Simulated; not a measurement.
# CaMg$_{2}$Bi$_{2}$: do energies and stresses tell the same story?

These are results of an electronic-structure code, DFT PBE, scalar-relativistic, plane waves, PAW, not measurements.

Settings: cutoff 420 eV, Γ-centred mesh 9×9×6 on the computed 5-atom cell, Gaussian smearing of 0.02 eV; no spin polarisation.

Relaxed cell: P-3m1, a = 4.790 Å, b = 4.790 Å, c = 7.731 Å, α = 90.00°, β = 90.00°, γ = 120.00°, 5 atoms in the primitive cell. Whether it is the stable form of this composition wasn't checked.

Energies at zero smearing and pressures from the stress tensor, at volumes with shape and atoms relaxed:
```
V (Å³/atom) E − E(first) (meV/atom) P (GPa)
     27.037                     0.00     5.82
     27.959                   -28.09     4.00
     28.881                   -46.51     2.45
     29.802                   -56.69     1.13
     30.724                   -59.82     0.00
     31.646                   -56.95    -0.97
     32.568                   -48.93    -1.80
     33.797                   -31.52    -2.71
```

Task: Check P = −dE/dV between neighbouring volumes, and get the bulk modulus from the pressures alone.

Result: With 1 eV/Å³ = 160.2 GPa:
```json
{"middle V (Å³/atom)": "27.498", "−ΔE/ΔV (GPa)": "4.883", "mean P (GPa)": "4.907"}
{"middle V (Å³/atom)": "28.420", "−ΔE/ΔV (GPa)": "3.202", "mean P (GPa)": "3.223"}
{"middle V (Å³/atom)": "29.342", "−ΔE/ΔV (GPa)": "1.769", "mean P (GPa)": "1.786"}
{"middle V (Å³/atom)": "30.263", "−ΔE/ΔV (GPa)": "0.545", "mean P (GPa)": "0.561"}
{"middle V (Å³/atom)": "31.185", "−ΔE/ΔV (GPa)": "-0.500", "mean P (GPa)": "-0.487"}
{"middle V (Å³/atom)": "32.107", "−ΔE/ΔV (GPa)": "-1.394", "mean P (GPa)": "-1.383"}
{"middle V (Å³/atom)": "33.182", "−ΔE/ΔV (GPa)": "-2.270", "mean P (GPa)": "-2.254"}
```

The two differ by 0.02 GPa at most. The mean of two end pressures misses the average over a step by about ΔV² P″/12, up to 0.02 GPa here; with that taken off 0.00 GPa remains. Around V = 30.724 Å³/atom, the two neighbours give B = −V ΔP/ΔV = 30.724 × 2.10 / 1.843 = 34.9 GPa, against B0 = 34.8 GPa from the Birch–Murnaghan fit of the energies.

Spin–orbit coupling is left out, which can shift energies with elements as heavy as these.

Cost: 9 runs of about 12 core-minutes in all, on Arm Neoverse V2 (shared hosts).